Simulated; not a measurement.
Input, command and steps of a relaxation.

```yaml
crystal:
  lattice:
    - [7.7249936687, -2.7843253016, 0.0]
    - [7.7249936687, 2.7843253016, 0.0]
    - [0.0, 0.0, 5.421572238]
  atoms:
    - { symbol: Si, position: [0.6760248543, 0.3239751457, 0.3103173967] }
    - { symbol: Si, position: [0.3239751457, 0.6760248543, 0.8103173967] }
    - { symbol: Bi, position: [0.6156248548, 0.051819275, 0.730916248] }
    - { symbol: Bi, position: [0.3843751452, 0.948180725, 0.230916248] }
    - { symbol: Bi, position: [0.051819275, 0.6156248548, 0.230916248] }
    - { symbol: Bi, position: [0.948180725, 0.3843751452, 0.730916248] }
    - { symbol: O, position: [0.2633984875, 0.2368285148, 0.5099236816] }
    - { symbol: O, position: [0.7366015125, 0.7631714852, 0.0099236816] }
    - { symbol: O, position: [0.2368285148, 0.2633984875, 0.0099236816] }
    - { symbol: O, position: [0.7631714852, 0.7366015125, 0.5099236816] }
    - { symbol: O, position: [0.7341645532, 0.0853409173, 0.3302641032] }
    - { symbol: O, position: [0.2658354468, 0.9146590827, 0.8302641032] }
    - { symbol: O, position: [0.478064027, 0.521935973, 0.5454725577] }
    - { symbol: O, position: [0.521935973, 0.478064027, 0.0454725577] }
    - { symbol: O, position: [0.9146590827, 0.2658354468, 0.3302641032] }
    - { symbol: O, position: [0.0853409173, 0.7341645532, 0.8302641032] }
basis:
  ecutwfc: 420
kpoints:
  mp_grid: { grid: [6, 6, 4] }
hamiltonian:
  xc: pbe
  dispersion: d3bj
scf:
  occupations: { method: gaussian, width: 0.02 }
output:
  forces: true
  stress: true
  eigenvalues: true
relax:
  adjacent_minimum: "off"
  f_tol: 0.005
  max_steps: 50
  cell: { stress_tol: 0.05 }
```

```bash
dft run input.yaml --threads 4 --pin off --max-ram 10240MiB --backend cpu --events-out ev --progress --plain --runs-dir out
```

All numbers below come from an electronic-structure code, DFT PBE+D3(BJ), scalar-relativistic, plane waves, PAW.

Of 13 frames 10 are shown, positions in Å and forces in eV/Å; the SCF threshold varies from step to step. Steps run on the plane waves of an earlier cell, with a Pulay correction in the pressure. The basis is chosen afresh for the last frame, the zero of the energies, and at times for earlier ones too; energy and pressure step there, also at an unchanged geometry. The mark taken_back stands on steps that the optimiser undid.

```xyz
16
Lattice="7.7250 -2.7843 0.0000 7.7250 2.7843 0.0000 0.0000 0.0000 5.4216" Properties=species:S:1:pos:R:3:forces:R:3 pbc="T T T" step=1 free_energy_over_end_meV_per_atom=5.12 pressure_GPa=-2.47
Si    7.7250   -0.9802    1.6824    0.0000   -0.0125   -0.0067
Si    7.7250    0.9802    4.3932    0.0000    0.0125   -0.0067
Bi    5.1560   -1.5698    3.9627    0.0196    0.0044    0.0068
Bi   10.2940    1.5698    1.2519   -0.0196   -0.0044    0.0068
Bi    5.1560    1.5698    1.2519    0.0196   -0.0044    0.0068
Bi   10.2940   -1.5698    3.9627   -0.0196    0.0044    0.0068
O     3.8643   -0.0740    2.7646    0.0038   -0.0004    0.0006
O    11.5857    0.0740    0.0538   -0.0038    0.0004    0.0006
O     3.8643    0.0740    0.0538    0.0038    0.0004    0.0006
O    11.5857   -0.0740    2.7646   -0.0038   -0.0004    0.0006
O     6.3307   -1.8065    1.7906   -0.0033    0.0028   -0.0038
O     9.1193    1.8065    4.5013    0.0033   -0.0028   -0.0038
O     7.7250    0.1222    2.9573    0.0000    0.0049   -0.0006
O     7.7250   -0.1222    0.2465    0.0000   -0.0049   -0.0006
O     9.1193   -1.8065    1.7906    0.0033    0.0028   -0.0038
O     6.3307    1.8065    4.5013   -0.0033   -0.0028   -0.0038
16
Lattice="7.4835 -2.7468 0.0000 7.4835 2.7468 0.0000 0.0000 0.0000 5.3717" Properties=species:S:1:pos:R:3:forces:R:3 pbc="T T T" step=2 free_energy_over_end_meV_per_atom=4.26 pressure_GPa=1.62 taken_back
Si    7.4835   -0.9868    1.6369    0.0000   -0.1137   -0.0441
Si    7.4835    0.9868    4.3228    0.0000    0.1137   -0.0441
Bi    5.0359   -1.5171    3.9579   -0.3420   -0.0122    0.2029
Bi    9.9311    1.5171    1.2720    0.3420    0.0122    0.2029
Bi    5.0359    1.5171    1.2720   -0.3420    0.0122    0.2029
Bi    9.9311   -1.5171    3.9579    0.3420   -0.0122    0.2029
O     3.7326   -0.0611    2.7619    0.1234   -0.0420   -0.0618
O    11.2344    0.0611    0.0760   -0.1234    0.0420   -0.0618
O     3.7326    0.0611    0.0760    0.1234    0.0420   -0.0618
O    11.2344   -0.0611    2.7619   -0.1234   -0.0420   -0.0618
O     6.0904   -1.8067    1.7525    0.4376    0.2635   -0.1169
O     8.8766    1.8067    4.4384   -0.4376   -0.2635   -0.1169
O     7.4835    0.1268    2.8947    0.0000    0.0393   -0.0042
O     7.4835   -0.1268    0.2088    0.0000   -0.0393   -0.0042
O     8.8766   -1.8067    1.7525   -0.4376    0.2635   -0.1169
O     6.0904    1.8067    4.4384    0.4376   -0.2635   -0.1169
16
Lattice="7.5893 -2.7586 0.0000 7.5893 2.7586 0.0000 0.0000 0.0000 5.3468" Properties=species:S:1:pos:R:3:forces:R:3 pbc="T T T" step=4 free_energy_over_end_meV_per_atom=-0.85 pressure_GPa=0.15
Si    7.5893   -0.9838    1.5806    0.0000   -0.0556    0.1463
Si    7.5893    0.9838    4.2540    0.0000    0.0556    0.1463
Bi    5.0868   -1.5297    4.0071   -0.0087   -0.1163    0.0056
Bi   10.0919    1.5297    1.3337    0.0087    0.1163    0.0056
Bi    5.0868    1.5297    1.3337   -0.0087    0.1163    0.0056
Bi   10.0919   -1.5297    4.0071    0.0087   -0.1163    0.0056
O     3.8019   -0.0539    2.7799    0.0019    0.0195   -0.0580
O    11.3768    0.0539    0.1065   -0.0019   -0.0195   -0.0580
O     3.8019    0.0539    0.1065    0.0019   -0.0195   -0.0580
O    11.3768   -0.0539    2.7799   -0.0019    0.0195   -0.0580
O     6.1997   -1.7933    1.7017   -0.1623   -0.0499    0.0474
O     8.9790    1.7933    4.3751    0.1623    0.0499    0.0474
O     7.5893    0.1503    2.8186    0.0000   -0.0333   -0.1363
O     7.5893   -0.1503    0.1452    0.0000    0.0333   -0.1363
O     8.9790   -1.7933    1.7017    0.1623   -0.0499    0.0474
O     6.1997    1.7933    4.3751   -0.1623    0.0499    0.0474
16
Lattice="7.6111 -2.7580 0.0000 7.6111 2.7580 0.0000 0.0000 0.0000 5.3489" Properties=species:S:1:pos:R:3:forces:R:3 pbc="T T T" step=5 free_energy_over_end_meV_per_atom=-1.20 pressure_GPa=0.17
Si    7.6111   -0.9860    1.5980    0.0000    0.0054    0.0846
Si    7.6111    0.9860    4.2725    0.0000   -0.0054    0.0846
Bi    5.0966   -1.5379    3.9902    0.0346   -0.0311    0.0182
Bi   10.1257    1.5379    1.3157   -0.0346    0.0311    0.0182
Bi    5.0966    1.5379    1.3157    0.0346    0.0311    0.0182
Bi   10.1257   -1.5379    3.9902   -0.0346   -0.0311    0.0182
O     3.8169   -0.0558    2.7664   -0.0119    0.0217   -0.0342
O    11.4054    0.0558    0.0920    0.0119   -0.0217   -0.0342
O     3.8169    0.0558    0.0920   -0.0119   -0.0217   -0.0342
O    11.4054   -0.0558    2.7664    0.0119    0.0217   -0.0342
O     6.2183   -1.7960    1.7182   -0.0685   -0.0208    0.0142
O     9.0039    1.7960    4.3927    0.0685    0.0208    0.0142
O     7.6111    0.1466    2.8372    0.0000   -0.0010   -0.0811
O     7.6111   -0.1466    0.1627    0.0000    0.0010   -0.0811
O     9.0039   -1.7960    1.7182    0.0685   -0.0208    0.0142
O     6.2183    1.7960    4.3927   -0.0685    0.0208    0.0142
16
Lattice="7.6358 -2.7514 0.0000 7.6358 2.7514 0.0000 0.0000 0.0000 5.3414" Properties=species:S:1:pos:R:3:forces:R:3 pbc="T T T" step=6 free_energy_over_end_meV_per_atom=-1.34 pressure_GPa=-0.16
Si    7.6358   -0.9833    1.5873    0.0000   -0.0292    0.0298
Si    7.6358    0.9833    4.2580    0.0000    0.0292    0.0298
Bi    5.1183   -1.5356    3.9965   -0.1114    0.0030   -0.0034
Bi   10.1534    1.5356    1.3258    0.1114   -0.0030   -0.0034
Bi    5.1183    1.5356    1.3258   -0.1114   -0.0030   -0.0034
Bi   10.1534   -1.5356    3.9965    0.1114    0.0030   -0.0034
O     3.8291   -0.0449    2.7629   -0.0295   -0.0054    0.0030
O    11.4426    0.0449    0.0922    0.0295    0.0054    0.0030
O     3.8291    0.0449    0.0922   -0.0295    0.0054    0.0030
O    11.4426   -0.0449    2.7629    0.0295   -0.0054    0.0030
O     6.2424   -1.7934    1.7288    0.0080    0.0379   -0.0202
O     9.0292    1.7934    4.3995   -0.0080   -0.0379   -0.0202
O     7.6358    0.1877    2.7912    0.0000    0.0233    0.0115
O     7.6358   -0.1877    0.1205    0.0000   -0.0233    0.0115
O     9.0292   -1.7934    1.7288   -0.0080    0.0379   -0.0202
O     6.2424    1.7934    4.3995    0.0080   -0.0379   -0.0202
16
Lattice="7.6122 -2.7576 0.0000 7.6122 2.7576 0.0000 0.0000 0.0000 5.3449" Properties=species:S:1:pos:R:3:forces:R:3 pbc="T T T" step=8 free_energy_over_end_meV_per_atom=-1.48 pressure_GPa=-0.01
Si    7.6122   -0.9829    1.5907    0.0000    0.0179    0.0001
Si    7.6122    0.9829    4.2631    0.0000   -0.0179    0.0001
Bi    5.0985   -1.5415    3.9985   -0.0140    0.0125   -0.0006
Bi   10.1259    1.5415    1.3261    0.0140   -0.0125   -0.0006
Bi    5.0985    1.5415    1.3261   -0.0140   -0.0125   -0.0006
Bi   10.1259   -1.5415    3.9985    0.0140    0.0125   -0.0006
O     3.8197   -0.0475    2.7659   -0.0045    0.0019    0.0010
O    11.4046    0.0475    0.0934    0.0045   -0.0019    0.0010
O     3.8197    0.0475    0.0934   -0.0045   -0.0019    0.0010
O    11.4046   -0.0475    2.7659    0.0045    0.0019    0.0010
O     6.2168   -1.7892    1.7264    0.0056   -0.0098   -0.0029
O     9.0076    1.7892    4.3988   -0.0056    0.0098   -0.0029
O     7.6122    0.1855    2.7967    0.0000    0.0085    0.0047
O     7.6122   -0.1855    0.1242    0.0000   -0.0085    0.0047
O     9.0076   -1.7892    1.7264   -0.0056   -0.0098   -0.0029
O     6.2168    1.7892    4.3988    0.0056    0.0098   -0.0029
16
Lattice="7.6171 -2.7564 0.0000 7.6171 2.7564 0.0000 0.0000 0.0000 5.3438" Properties=species:S:1:pos:R:3:forces:R:3 pbc="T T T" step=9 free_energy_over_end_meV_per_atom=-1.49 pressure_GPa=-0.01
Si    7.6171   -0.9828    1.5903    0.0000    0.0021    0.0022
Si    7.6171    0.9828    4.2623    0.0000   -0.0021    0.0022
Bi    5.1010   -1.5391    3.9983    0.0024    0.0045   -0.0022
Bi   10.1331    1.5391    1.3264   -0.0024   -0.0045   -0.0022
Bi    5.1010    1.5391    1.3264    0.0024   -0.0045   -0.0022
Bi   10.1331   -1.5391    3.9983   -0.0024    0.0045   -0.0022
O     3.8212   -0.0462    2.7650   -0.0011   -0.0011    0.0012
O    11.4130    0.0462    0.0930    0.0011    0.0011    0.0012
O     3.8212    0.0462    0.0930   -0.0011    0.0011    0.0012
O    11.4130   -0.0462    2.7650    0.0011   -0.0011    0.0012
O     6.2220   -1.7901    1.7265    0.0010    0.0014    0.0005
O     9.0121    1.7901    4.3984   -0.0010   -0.0014    0.0005
O     7.6171    0.1874    2.7948    0.0000   -0.0003   -0.0012
O     7.6171   -0.1874    0.1228    0.0000    0.0003   -0.0012
O     9.0121   -1.7901    1.7265   -0.0010    0.0014    0.0005
O     6.2220    1.7901    4.3984    0.0010   -0.0014    0.0005
16
Lattice="7.6171 -2.7564 0.0000 7.6171 2.7564 0.0000 0.0000 0.0000 5.3438" Properties=species:S:1:pos:R:3:forces:R:3 pbc="T T T" step=10 free_energy_over_end_meV_per_atom=0.01 pressure_GPa=-0.20
Si    7.6171   -0.9828    1.5903    0.0000    0.0022    0.0022
Si    7.6171    0.9828    4.2623    0.0000   -0.0022    0.0022
Bi    5.1010   -1.5391    3.9983    0.0030    0.0045   -0.0024
Bi   10.1331    1.5391    1.3264   -0.0030   -0.0045   -0.0024
Bi    5.1010    1.5391    1.3264    0.0030   -0.0045   -0.0024
Bi   10.1331   -1.5391    3.9983   -0.0030    0.0045   -0.0024
O     3.8212   -0.0462    2.7650   -0.0012   -0.0006    0.0013
O    11.4130    0.0462    0.0930    0.0012    0.0006    0.0013
O     3.8212    0.0462    0.0930   -0.0012    0.0006    0.0013
O    11.4130   -0.0462    2.7650    0.0012   -0.0006    0.0013
O     6.2220   -1.7901    1.7265    0.0011    0.0016    0.0005
O     9.0121    1.7901    4.3984   -0.0011   -0.0016    0.0005
O     7.6171    0.1874    2.7948    0.0000   -0.0005   -0.0011
O     7.6171   -0.1874    0.1228    0.0000    0.0005   -0.0011
O     9.0121   -1.7901    1.7265   -0.0011    0.0016    0.0005
O     6.2220    1.7901    4.3984    0.0011   -0.0016    0.0005
16
Lattice="7.6093 -2.7550 0.0000 7.6093 2.7550 0.0000 0.0000 0.0000 5.3395" Properties=species:S:1:pos:R:3:forces:R:3 pbc="T T T" step=12 free_energy_over_end_meV_per_atom=-0.12 pressure_GPa=0.00
Si    7.6093   -0.9827    1.5866    0.0000   -0.0038   -0.0002
Si    7.6093    0.9827    4.2563    0.0000    0.0038   -0.0002
Bi    5.0970   -1.5366    3.9980   -0.0002    0.0000    0.0012
Bi   10.1217    1.5366    1.3283    0.0002    0.0000    0.0012
Bi    5.0970    1.5366    1.3283   -0.0002    0.0000    0.0012
Bi   10.1217   -1.5366    3.9980    0.0002    0.0000    0.0012
O     3.8172   -0.0456    2.7646    0.0009   -0.0003   -0.0007
O    11.4014    0.0456    0.0948   -0.0009    0.0003   -0.0007
O     3.8172    0.0456    0.0948    0.0009    0.0003   -0.0007
O    11.4014   -0.0456    2.7646   -0.0009   -0.0003   -0.0007
O     6.2147   -1.7892    1.7241   -0.0005    0.0023   -0.0016
O     9.0040    1.7892    4.3938    0.0005   -0.0023   -0.0016
O     7.6093    0.1903    2.7875    0.0000    0.0031    0.0022
O     7.6093   -0.1903    0.1177    0.0000   -0.0031    0.0022
O     9.0040   -1.7892    1.7241    0.0005    0.0023   -0.0016
O     6.2147    1.7892    4.3938   -0.0005   -0.0023   -0.0016
16
Lattice="7.6093 -2.7550 0.0000 7.6093 2.7550 0.0000 0.0000 0.0000 5.3395" Properties=species:S:1:pos:R:3:forces:R:3 pbc="T T T" step=13 free_energy_over_end_meV_per_atom=0.00 pressure_GPa=-0.01
Si    7.6093   -0.9827    1.5866    0.0000   -0.0038   -0.0002
Si    7.6093    0.9827    4.2563    0.0000    0.0038   -0.0002
Bi    5.0970   -1.5366    3.9980   -0.0002    0.0000    0.0012
Bi   10.1217    1.5366    1.3283    0.0002    0.0000    0.0012
Bi    5.0970    1.5366    1.3283   -0.0002    0.0000    0.0012
Bi   10.1217   -1.5366    3.9980    0.0002    0.0000    0.0012
O     3.8172   -0.0456    2.7646    0.0009   -0.0003   -0.0007
O    11.4014    0.0456    0.0948   -0.0009    0.0003   -0.0007
O     3.8172    0.0456    0.0948    0.0009    0.0003   -0.0007
O    11.4014   -0.0456    2.7646   -0.0009   -0.0003   -0.0007
O     6.2147   -1.7892    1.7241   -0.0005    0.0024   -0.0016
O     9.0040    1.7892    4.3938    0.0005   -0.0024   -0.0016
O     7.6093    0.1903    2.7875    0.0000    0.0031    0.0022
O     7.6093   -0.1903    0.1177    0.0000   -0.0031    0.0022
O     9.0040   -1.7892    1.7241    0.0005    0.0024   -0.0016
O     6.2147    1.7892    4.3938   -0.0005   -0.0024   -0.0016
```

Time: 5.6 min on 4 threads of Arm Neoverse V1, on a shared host, peak memory 1 GiB.

Spin–orbit coupling is left out, which can shift energies with elements as heavy as these.